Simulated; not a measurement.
# SiOs: convergence with xc grid

SiOs:

```
Os Si
1.0
     2.93779    0.00000    0.00000
     0.00000    2.93779    0.00000
     0.00000    0.00000    2.93779
Os Si
1 1
Cartesian
  0.0000 0.0000 0.0000
  1.4689 1.4689 1.4689
```

The cell comes from a database or a generator and needn't be the stable form of this composition.

| Quantity | Value |
| --- | --- |
| Program | unnamed code |
| Task | convergence study |
| Functional | PBE |
| Potentials or basis | JTH PAW |
| Cutoff | 600 eV (not typed: the program's choice for these potentials) |
| k mesh | 8 × 8 × 8 |
| Occupations | cold, width 0.05 eV |
| Spin | no spin polarisation |

These are the settings of the first run; the series varies xc grid, with any setting tied to it.

Hardware: 2 threads of Arm Neoverse V1, on a shared host.

| xc grid | energy less the tightest run, at zero smearing (meV/atom) | SCF cycles | CPU time (s) | peak memory (GiB) |
| --- | --- | --- | --- | --- |
| 1 | -0.04 | 6 | 1.2 | 0.26 |
| 2 | 0.00 | 6 | 1.2 | 0.27 |
| 3 | 0.00 | 6 | 1.3 | 0.29 |
| 4 | 0.00 | 6 | 1.4 | 0.33 |
| 5 | 0.00 | 6 | 1.6 | 0.4 |

Against the tightest run, the energy stays within 1 meV/atom from 1 on. The tightest run that finished is the yardstick and may itself not be fully converged.

The run has no spin-orbit coupling, so splittings on Os are missing.
